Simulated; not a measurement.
# TiSeS (P3m1): notebook

One crystal, TiSeS, is run at these levels: PBEsol, PBEsol+D3(BJ), PBEsol+D3(BJ)-ATM, PBEsol+D4; tasks: relaxation of cell and atoms.

Everything below comes from runs of the program. Logs are shortened: lines on timing, memory, paths and dates and some standing lists are left out, and cuts for length are marked.

## (1) The structure

Symmetry: P3m1, No. 156, trigonal system. The conventional cell has a = 3.488 Å, b = 3.488 Å, c = 6.182 Å, α = 90.00°, β = 90.00°, γ = 120.00°. Se (site symmetry 3m) is surrounded by 3 Ti at 2.57 Å. Ti (site symmetry 3m) has 3 S at 2.41 Å and 3 Se at 2.57 Å as nearest neighbours. S (site symmetry 3m) is surrounded by 3 Ti at 2.41 Å.

The cell comes from a database or a generator and needn't be the stable form of this composition.

## (2) Relaxation of cell and atoms, PBEsol

File input.yaml:

```yaml
crystal:
  lattice:
    - [3.4882679803, 0.0, 0.0]
    - [-1.7441339901, 3.0209286861, 0.0]
    - [0.0, 0.0, 6.18189375]
  atoms:
    - { symbol: Se, position: [0.6666666667, 0.3333333333, 0.24321068] }
    - { symbol: Ti, position: [0.3333333333, 0.6666666667, 0.9859768] }
    - { symbol: S, position: [0.0, 0.0, 0.77081351] }
hamiltonian:
  xc: pbesol
  pseudopotentials: { kind: paw }
kpoints:
  mp_grid: { grid: [9, 9, 5] }
scf:
  occupations: { method: fermi_dirac, width: 0.05 }
output:
  forces: true
  stress: true
  eigenvalues: true
relax:
  f_tol: 0.01
  max_steps: 40
  cell: { stress_tol: 0.05 }
```

Potentials or basis: built-in PAW.

Started as:

```console
dft run input.yaml --threads 2 --pin off --max-ram 5632MiB --backend cpu --events-out ev --progress --plain --runs-dir out
```

Output:

```text
Warning: RAYON_NUM_THREADS=2 ignored (pool sized by the plan → 2); use --threads N
Engine: dft, aarch64-unknown-linux-gnu
Pseudopotentials: kind: paw
Pseudopotential: Se, paw, valence charge 16, recommended cutoff 420 eV (normal), Se.paw
Pseudopotential: Ti, paw, valence charge 12, recommended cutoff 420 eV (normal), Ti.paw
Pseudopotential: S, paw, valence charge 6, recommended cutoff 420 eV (normal), S.paw
Functional definition: PBEsol
  exchange = pbesol_x
  correlation = pbesol_c
Crystal: 3 atoms, lattice volume = 65.144 Å³
Basis set: ecut = 420 eV, 1287 PW (Γ), exchange–correlation on 48×48×90 points (8 copies of the dense FFT grid, shifted against one another)
Bands: 21, of which v1, the nominal top of the filled ones, is band 17 counted from 1 (16 counted from 0)
Symmetry: 6 space group operations
Space group: P3m1 (ITA 156), of the structure as read, at distance tolerance 4.0e-5 Å
k-points: 50 of 405 (time reversal used)
Non-local potential: Se, projectors of the file, l = 0: 2, l = 1: 2, l = 2: 3, l = 3: 1
Non-local potential: Ti, projectors of the file, l = 0: 3, l = 1: 2, l = 2: 3, l = 3: 1
Non-local potential: S, projectors of the file, l = 0: 2, l = 1: 2, l = 2: 2
PAW form: soft (Blöchl's): semilocal exchange-correlation on the pseudo side does not see the compensation charge
PAW frozen core: Se, regenerated for the run's functional, and the local potential with it (the file was generated under x = pbe(κ = 0.804, μ = 0.2195149727645171), c = pbe(β = 0.06672455060314922))
PAW frozen core: Ti, regenerated for the run's functional, and the local potential with it (the file was generated under x = pbe(κ = 0.804, μ = 0.2195149727645171), c = pbe(β = 0.06672455060314922))
PAW frozen core: S, regenerated for the run's functional, and the local potential with it (the file was generated under x = pbe(κ = 0.804, μ = 0.2195149727645171), c = pbe(β = 0.06672455060314922))
PAW one-centre angular grid: Se, 590 points (default); XC on 64 Gauss nodes
PAW one-centre angular grid: Ti, 590 points (default); XC on 64 Gauss nodes
PAW one-centre angular grid: S, 110 points (default); XC on 64 Gauss nodes
Initial density: superposition of atomic densities (neutral atoms: chi_scale 0, normalization atom), corrected by the library's trained network
Initial wavefunctions: pseudopotential atomic-orbital guess
Functional: x = pbesol(κ = 0.804, μ = 0.12345679012345678), c = pbesol(β = 0.046)
SCF iter   1: F=—  HF=-8786.728969 eV  |F-HF|=—  |Δ(HF+E_count)|=         —  Δρ=4.77e-3  dr2=2.53e-2  ethr=1.77e-3  ⟨swp⟩=5.3  Hψ=4698  notcnv=0
preconditioner: auto → LDOS  [metal: Δε(μ)=0.056 eV  Ē_g=6.875 eV  σ=0.050 eV  W_gap=0.27  n_scr=22 (ndim 8)  ℏωp=18.4 eV  f_vac=0.060  D(μ)=0.59/eV (n_scr^D=2)  β→1.0]
SCF iter   2: F=—  HF=-8786.735364 eV  |F-HF|=—  |Δ(HF+E_count)|=   6.40e-3  Δρ=6.16e-3  dr2=6.45e-2  ethr=7.45e-5  ⟨swp⟩=2.0  Hψ=2200  notcnv=0
SCF iter   3: F=—  HF=-8786.725816 eV  |F-HF|=—  |Δ(HF+E_count)|=   9.55e-3  Δρ=3.34e-3  dr2=1.92e-2  ethr=7.45e-5  ⟨swp⟩=2.1  Hψ=1634  notcnv=0
SCF iter   4: F=—  HF=-8786.723138 eV  |F-HF|=—  |Δ(HF+E_count)|=   2.68e-3  Δρ=4.71e-4  dr2=4.43e-4  ethr=5.65e-5  ⟨swp⟩=1.9  Hψ=1413  notcnv=0
SCF iter   5: F=—  HF=-8786.723053 eV  |F-HF|=—  |Δ(HF+E_count)|=   8.53e-5  Δρ=1.29e-4  dr2=1.32e-5  ethr=1.30e-6  ⟨swp⟩=2.0  Hψ=1342  notcnv=0
SCF iter   6: F=—  HF=-8786.723058 eV  |F-HF|=—  |Δ(HF+E_count)|=   4.73e-6  Δρ=2.18e-5  dr2=3.57e-7  ethr=3.88e-8  ⟨swp⟩=2.6  Hψ=1733  notcnv=0
SCF iter   7: F=-8786.723058 eV  HF=-8786.723058 eV  |F-HF|=4.42e-10  |Δ(HF+E_count)|=   1.31e-7  Δρ=8.00e-6  dr2=3.57e-8  ethr=2.94e-10  ⟨swp⟩=5.3  Hψ=4135  notcnv=0
SCF 1 converged in 7 iterations: F = -8786.723058 eV  dr2 = 3.57e-8
relax step   1: F+E_penalty+E_count = -8786.72305785 eV  Δ(F+E_penalty+E_count) = +0.000e0 eV  max|allowed force component| = 1.532e-1 eV/Å  Δτ_max = 0.0000 Å  P = -2.756 GPa  Ω = 65.144 Å³  (7 SCF iters, dr2 threshold 1.00e-7 eV, accepted)
[... 12 lines left out ...]
relax step   6: F+E_penalty+E_count = -8786.76844234 eV  Δ(F+E_penalty+E_count) = -1.696e-5 eV  max|allowed force component| = 4.586e-4 eV/Å  Δτ_max = 0.0033 Å  P = -0.004 GPa  Ω = 59.137 Å³  energy of the carried Pulay correction = +4.447e-4 eV  (6 SCF iters, dr2 threshold 1.63e-8 eV, accepted)
[... 12 lines left out ...]
relax step   7: F+E_penalty+E_count = -8786.76798217 eV  Δ(F+E_penalty+E_count) = +4.602e-4 eV  max|allowed force component| = 4.778e-4 eV/Å  Δτ_max = 0.0000 Å  P = -0.001 GPa  Ω = 59.137 Å³  stress off target by 4.35e-3 GPa  SCF on the basis re-selected at this cell (its energy is not comparable with the rows above)  (7 SCF iters)
basis re-selected at this cell: Δ(F+E_penalty+E_count) = +4.602e-4 eV, ΔP = +0.003 GPa vs the last step (what re-selecting the basis moved, of the pressure what is left beyond the Pulay correction that the steps carried, after the strain that the cell walked since its last selection, with what the two solves' SCF thresholds leave and, on support functions, any second-order correction that the steps lacked; it is no measure of the basis error at this ecutwfc). The dense FFT grid was sized anew with the basis: this SCF ran on 24×24×40 points, the steps before it on 24×24×45, so part of this shift can come from that change (see relax.cell in the input reference). This SCF's stress stands 4.35e-3 GPa from its target on what of the cell is left free (relax.cell.stress_tol is 5.00e-2 GPa) and its largest allowed force component is 4.78e-4 eV/Å (relax.f_tol is 1.00e-2 eV/Å): within both
SCF converged after 7 iterations
Free energy (F): -8786.767982 eV
Harris-Foulkes:  -8786.767982 eV  (|F-HF|=1.82e-12)
Internal energy: -8786.762861 eV  (E = F + TS)
E sigma→0 (E₀):  -8786.765422 eV
Entropy (-TS):   -0.005121 eV (-1.707 meV/atom)
Fermi energy:    9.164492 eV
--- Per-component energies (eV) ---
  E_band       = -561.189746
  E_kinetic    = 498.389393
  E_local      = -3920.396700  (includes V_loc(G=0)·N_el)
  E_nonlocal   = -556.373913
  E_hartree    = 1840.926804
  E_xc         = -297.469328
  E_vxc        = -308.696519  (∫ρ·V_xc dr)
  E_paw        = -3473.471838  (= ΣΔE_a)
  E_vpaw       = 44.034889  (= ΣTr[D̂ρ^β])
  E_aug_tail   = -0.000474  (compensation charges beyond the density's cutoff)
  E_ewald      = -2879.576589
  E_core_change = 1.209784  (= ΣΔE_core)
  E_smearing   = -0.005121  (= −TS)
  E_closure    = 0.000000  (closes the sum)
  Σ components = -8786.767982   (vs F -8786.767982, Δ=0.00e0)
--- Forces (eV/Å), atoms counted from 1 ---
  atom   1  Se     0.00000000    -0.00000000     0.00016339
  atom   2  Ti     0.00000000     0.00000000    -0.00047797
  atom   3  S     -0.00000000     0.00000000     0.00031399
  max |Σ_I F_I| component: 5.90e-7 eV/Å
--- Stress (GPa, compression-positive) ---
        0.000324      -0.000000       0.000000
       -0.000000       0.000324       0.000000
        0.000000       0.000000      -0.004353
  P = ⅓ Tr σ = -0.0012 GPa (-0.012 kbar)
--- Band table (eV; the first three rows and the last of 50) ---
  k-point 0: bands = ["-48.0272", "-38.0746", "-38.0746", "-38.0495", "-38.0495", "-38.0375", "-24.3787", "-24.3433", "-24.3433", "-4.8896", "-3.2967", "3.5815", "6.5323", "6.5323", "8.9905", "9.7120", "9.7120", "9.7634", "9.7634", "10.0851", "12.7679"]
  k-point 1: bands = ["-48.0272", "-38.0746", "-38.0746", "-38.0495", "-38.0495", "-38.0375", "-24.3787", "-24.3433", "-24.3433", "-4.7926", "-3.4673", "3.9597", "6.5455", "6.5455", "8.1397", "9.6829", "9.6829", "9.7193", "9.7193", "10.4001", "12.8785"]
  k-point 2: bands = ["-48.0272", "-38.0746", "-38.0746", "-38.0495", "-38.0495", "-38.0375", "-24.3788", "-24.3433", "-24.3433", "-4.5629", "-3.8086", "4.8642", "6.5674", "6.5674", "6.8110", "9.5888", "9.5888", "9.7005", "9.7005", "10.6038", "13.0565"]
  k-point 49: bands = ["-48.0131", "-38.0730", "-38.0729", "-38.0503", "-38.0498", "-38.0360", "-24.4399", "-24.4351", "-24.3458", "-2.9517", "-2.8337", "4.5939", "4.7743", "5.1314", "6.0384", "6.9135", "6.9372", "10.4445", "10.5924", "10.6387", "12.6013"]
--- Relaxed structure (6 steps of the walk, 6 accepted, 1 SCFs on fresh bases) ---
  F+E_penalty+E_count = -8786.76798217 eV   max|allowed force component| = 4.778e-4 eV/Å   (the final SCF, on the basis selected at the relaxed cell)
  cell:  # Å, volume = 59.1367 Å³
    - [3.409092150449154, -2.8212282627251764e-11, -1.3061884858690803e-17]
    - [-1.7045460752001442, 2.952360406145195, -1.4387507410734697e-18]
    - [-2.314821706023953e-17, -1.6308824708559208e-17, 5.875555550200327]
  atoms:
    - { symbol: Se, position: [0.6666666666666665, 0.33333333333333315, 0.26038122766082483] }
    - { symbol: Ti, position: [0.33333333333333315, 0.6666666666666664, 0.9849270590547243] }
    - { symbol: S, position: [-2.114547457695303e-18, -1.0572737288476476e-18, 0.7546927032844504] }
```

Run time: 24 s. Hardware: 2 threads of Arm Neoverse V2, shared host; peak memory 0.42 GiB.

What came out:

```
Free energy                            : -8786.7680 eV
Relaxed volume                         : 19.71 Å³/atom
Relaxed cell                           : a = 3.409 Å, b = 3.409 Å, c = 5.876 Å, α = 90.00°, β = 90.00°, γ = 120.00°
Space group after relaxing (to 0.05 Å) : P3m1 (No. 156)
Energy gained by relaxing              : 15.0 meV/atom
Ionic steps                            : 7
Pressure after relaxing                : 0.0 GPa
Band gap on the k mesh                 : none (metal or under the smearing width)
```

Step by step:
| step | energy change (eV) | largest force (eV/Å) | volume (Å³) |
| --- | --- | --- | --- |
| 1 | 0.0000 | 0.1532 | 65.14 |
| 2 | -0.0238 | 0.2569 | 59.13 |
| 3 | -0.0420 | 0.1023 | 60.24 |
| 4 | -0.0449 | 0.0404 | 59.62 |
| 5 | -0.0454 | 0.0090 | 59.00 |
| 6 | -0.0454 | 0.0005 | 59.14 |
| 7 | -0.0449 | 0.0005 | 59.14 |

Final structure:
```
Se Ti S
1.0
     3.40909    0.00000    0.00000
    -1.70455    2.95236    0.00000
     0.00000    0.00000    5.87556
Se Ti S
1 1 1
Cartesian
  1.7045 0.9841 1.5299
  0.0000 1.9682 5.7870
  0.0000 0.0000 4.4342
```

Levels at points of the mesh, in eV from the Fermi level:
| k point | band 14 | band 15 | band 16 | band 17 | band 18 | band 19 | band 20 | band 21 |
| --- | --- | --- | --- | --- | --- | --- | --- | --- |
| (0.00, 0.00, 0.00) | -2.63 | -0.17 | 0.55 | 0.55 | 0.60 | 0.60 | 0.92 | 3.60 |

Caveat: the plane-wave basis is chosen anew once the cell has moved, so the energies of steps on either side of that aren't comparable; this functional lacks dispersion, which binds the layers, so the pressure and a relaxed spacing across them are unreliable; the PAW data sets come from PBE, with cores solved anew for the run's functional, which leaves a small shift of forces and pressure.

## (3) Relaxation of cell and atoms, PBEsol+D3(BJ)

Edit input.yaml of step 2 so:

```diff
@@ -12,2 +12,3 @@
   pseudopotentials: { kind: paw }
+  dispersion: d3bj
 kpoints:
@@ -20,2 +21,6 @@
   eigenvalues: true
+  write_density: true
+  write_potential: true
+  elf: true
+  volumetric_format: npy
 relax:
```

Potentials or basis: built-in PAW.

Started as:

```console
dft run input.yaml --threads 2 --pin off --max-ram 5632MiB --backend cpu --events-out ev --progress --plain --runs-dir out
```

It took 31 s on 2 threads of Arm Neoverse V2, shared host; peak memory 0.43 GiB.

The run converged. Its results:

* Free energy: -8787.9443 eV
* Relaxed volume: 17.97 Å³/atom
* Relaxed cell: a = 3.354 Å, b = 3.354 Å, c = 5.534 Å, α = 90.00°, β = 90.00°, γ = 120.00°
* Space group after relaxing (to 0.05 Å): P3m1 (No. 156)
* Energy gained by relaxing: 72.8 meV/atom
* Ionic steps: 8
* Pressure after relaxing: 0.0 GPa
* Band gap on the k mesh: none (metal or under the smearing width)

Forces in eV/Å, atoms in the order of the input:
```
Se   0.000  0.000 -0.002
Ti   0.000  0.000  0.002
S    0.000  0.000  0.001
```

Step by step:
```
step  energy change (eV)  largest force (eV/Å)  volume (Å³)
   1              0.0000                0.1563        65.14
   2             -0.1710                0.1740        56.30
   3             -0.2124                0.0444        53.46
   4             -0.2177                0.0426        53.53
   5             -0.2187                0.0731        54.23
   6             -0.2187                0.1000        53.96
   7             -0.2193                0.0027        53.90
   8             -0.2183                0.0025        53.90
```

Final structure:
```xyz
3
Lattice="3.3535 0.0000 0.0000 -1.6768 2.9042 0.0000 0.0000 0.0000 5.5341" Properties=species:S:1:pos:R:3 pbc="T T T"
Se    1.6768    0.9681    1.5335
Ti    0.0000    1.9362    5.4570
S     0.0000    0.0000    4.0778
```

Levels at points of the mesh, in eV from the Fermi level:
| k point | band 14 | band 15 | band 16 | band 17 | band 18 | band 19 | band 20 | band 21 |
| --- | --- | --- | --- | --- | --- | --- | --- | --- |
| (0.00, 0.00, 0.00) | -2.63 | 0.25 | 0.61 | 0.61 | 0.70 | 0.70 | 0.93 | 3.49 |

Caveat: the volume moved by over 15 %; the plane-wave basis is chosen anew once the cell has moved, so the energies of steps on either side of that aren't comparable; the PAW data sets come from PBE, with cores solved anew for the run's functional, which leaves a small shift of forces and pressure.

## (4) Relaxation of cell and atoms, PBEsol+D3(BJ)-ATM

Edit input.yaml of step 3 so:

```diff
@@ -12,3 +12,3 @@
   pseudopotentials: { kind: paw }
-  dispersion: d3bj
+  dispersion: d3bjatm
 kpoints:
@@ -21,6 +21,2 @@
   eigenvalues: true
-  write_density: true
-  write_potential: true
-  elf: true
-  volumetric_format: npy
 relax:
```

Started as:

```console
dft run input.yaml --threads 2 --pin off --max-ram 5632MiB --backend cpu --events-out ev --progress --plain --runs-dir out
```

Run time: 28 s. Hardware: 2 threads of Arm Neoverse V2, shared host; peak memory 0.42 GiB.

The run converged. Its results:

| Quantity | Value |
| --- | --- |
| Free energy | -8787.8548 eV |
| Relaxed volume | 18.13 Å³/atom |
| Relaxed cell | a = 3.361 Å, b = 3.361 Å, c = 5.560 Å, α = 90.00°, β = 90.00°, γ = 120.00° |
| Space group after relaxing (to 0.05 Å) | P3m1 (No. 156) |
| Energy gained by relaxing | 63.5 meV/atom |
| Ionic steps | 8 |
| Pressure after relaxing | 0.0 GPa |
| Largest force after relaxing | 0.005 eV/Å |
| Band gap on the k mesh | none (metal or under the smearing width) |

Forces on the atoms (eV/Å):
```
Se   0.000  0.000  0.003
Ti   0.000  0.000 -0.005
S    0.000  0.000  0.001
```

The path:
```
step  energy change (eV)  largest force (eV/Å)  volume (Å³)
   1              0.0000                0.1565        65.14
   2             -0.1484                0.1894        56.44
   3             -0.1851                0.0553        53.81
   4             -0.1906                0.0293        54.33
   5             -0.1913                0.0159        54.58
   6             -0.1913                0.0479        54.42
   7             -0.1914                0.0048        54.40
   8             -0.1905                0.0048        54.40
```

Final structure:
```xyz
3
Lattice="3.3612 0.0000 0.0000 -1.6806 2.9109 0.0000 0.0000 0.0000 5.5603" Properties=species:S:1:pos:R:3 pbc="T T T"
Se    1.6806    0.9703    1.5325
Ti    0.0000    1.9406    5.4825
S     0.0000    0.0000    4.1055
```

Levels at points of the mesh, in eV from the Fermi level:
| k point | band 13 | band 14 | band 15 | band 16 | band 17 | band 18 | band 19 | band 20 | band 21 |
| --- | --- | --- | --- | --- | --- | --- | --- | --- | --- |
| (0.00, 0.00, 0.00) | -2.63 | -2.63 | 0.22 | 0.59 | 0.59 | 0.68 | 0.68 | 0.92 | 3.49 |

Caveat: the volume moved by over 15 %; the plane-wave basis is chosen anew once the cell has moved, so the energies of steps on either side of that aren't comparable; the PAW data sets come from PBE, with cores solved anew for the run's functional, which leaves a small shift of forces and pressure.

## (5) Relaxation of cell and atoms, PBEsol+D4

Edit input.yaml of step 4 so:

```diff
@@ -12,3 +12,3 @@
   pseudopotentials: { kind: paw }
-  dispersion: d3bjatm
+  dispersion: d4
 kpoints:
```

Started as:

```console
dft run input.yaml --threads 2 --pin off --max-ram 5632MiB --backend cpu --events-out ev --progress --plain --runs-dir out
```

It took 25 s on 2 threads of Arm Neoverse V2, shared host; peak memory 0.42 GiB.

It converged, with:

```
Free energy                            : -8787.3535 eV
Relaxed volume                         : 18.73 Å³/atom
Relaxed cell                           : a = 3.384 Å, b = 3.384 Å, c = 5.666 Å, α = 90.00°, β = 90.00°, γ = 120.00°
Space group after relaxing (to 0.05 Å) : P3m1 (No. 156)
Energy gained by relaxing              : 37.3 meV/atom
Ionic steps                            : 7
Pressure after relaxing                : 0.0 GPa
Band gap on the k mesh                 : none (metal or under the smearing width)
```

Forces in eV/Å, atoms in the order of the input:
```
Se   0.000  0.000  0.001
Ti   0.000  0.000  0.002
S    0.000  0.000 -0.003
```

The path:
```
step  energy change (eV)  largest force (eV/Å)  volume (Å³)
   1              0.0000                0.1615        65.14
   2             -0.0781                0.2930        56.34
   3             -0.1072                0.0961        56.73
   4             -0.1118                0.0493        55.77
   5             -0.1127                0.0047        56.37
   6             -0.1127                0.0028        56.19
   7             -0.1120                0.0029        56.19
```

Final structure:
```
CELL_PARAMETERS angstrom
3.38402 0.00000 0.00000
-1.69201 2.93065 0.00000
0.00000 0.00000 5.66569
ATOMIC_POSITIONS crystal
Se 0.66667 0.33333 0.27007
Ti 0.33333 0.66667 0.98543
S 0.00000 0.00000 0.74450
```

Levels at points of the mesh, in eV from the Fermi level:
| k point | band 14 | band 15 | band 16 | band 17 | band 18 | band 19 | band 20 | band 21 |
| --- | --- | --- | --- | --- | --- | --- | --- | --- |
| (0.00, 0.00, 0.00) | -2.65 | 0.08 | 0.57 | 0.57 | 0.63 | 0.63 | 0.92 | 3.53 |

Caveat: the plane-wave basis is chosen anew once the cell has moved, so the energies of steps on either side of that aren't comparable; the PAW data sets come from PBE, with cores solved anew for the run's functional, which leaves a small shift of forces and pressure.

## (6) Summary

```tsv
level	gap on the mesh (eV)	pressure (GPa)	relaxed volume (Å³/atom)
PBEsol	none	0.0	19.71
PBEsol+D3(BJ)	none	0.0	17.97
PBEsol+D3(BJ)-ATM	none	0.0	18.13
PBEsol+D4	none	0.0	18.73
```

Alike in all rows: task relaxation of cell and atoms; potentials or basis built-in PAW; no spin polarisation; cell relaxed; k mesh 9 × 9 × 5; cutoff (eV) 420; smearing fermi-dirac 0.05 eV.

Caveats: the plane-wave basis is chosen anew once the cell has moved, so the energies of steps on either side of that aren't comparable; the PAW data sets come from PBE, with cores solved anew for the run's functional, which leaves a small shift of forces and pressure; the volume moved by over 15 % (some runs); this functional lacks dispersion, which binds the layers, so the pressure and a relaxed spacing across them are unreliable (some runs).

Absolute energies hang on the potentials; compare differences alone.
